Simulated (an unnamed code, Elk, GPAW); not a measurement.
## One calculation of W, 3 ways

```
W
1.0
     0.00000    2.03000    2.03000
     2.03000    0.00000    2.03000
     2.03000    2.03000    0.00000
W
1
Direct
  0.00000 0.00000 0.00000
```

This isn't the form of W at room conditions, which is bcc.

Alike in all runs: task equation of state; functional PBEsol; k mesh 11 × 11 × 11; occupations fermi-dirac, width 0.05 eV; no spin polarisation; no spin-orbit coupling.

| program and potentials | plane-wave cutoff (eV) | notes | equilibrium volume (Å³/atom) | bulk modulus (GPa) |
| --- | --- | --- | --- | --- |
| unnamed code, all-electron LAPW, scalar-relativistic | - | - | 16.00 | 312.3 |
| GPAW, PAW data sets generated for this functional | 600 | - | 15.98 | 314.4 |
| Elk, all-electron APW+lo, large basis | - | - | 16.00 | 312.0 |

The equilibrium volume spans 15.98 (GPAW, PAW data sets generated for this functional) to 16.00 Å³/atom (Elk, all-electron APW+lo, large basis), with all-electron results at 16.00. The bulk modulus spans 312.0 (Elk, all-electron APW+lo, large basis) to 314.4 GPa (GPAW, PAW data sets generated for this functional), with all-electron results at 312.0 to 312.3. For a metal such a mesh isn't converged, which the comparison doesn't need.

The functional is the same throughout but for its coding, so the spread measures potentials, basis and numerics; runs on potential files found faulty are left out.

Wall-clock times: PBEsol equation of state in the unnamed code, 46 s on one thread of Arm Neoverse V2. The times give a sense of scale. The hosts were shared, and the unnamed code was a development build.
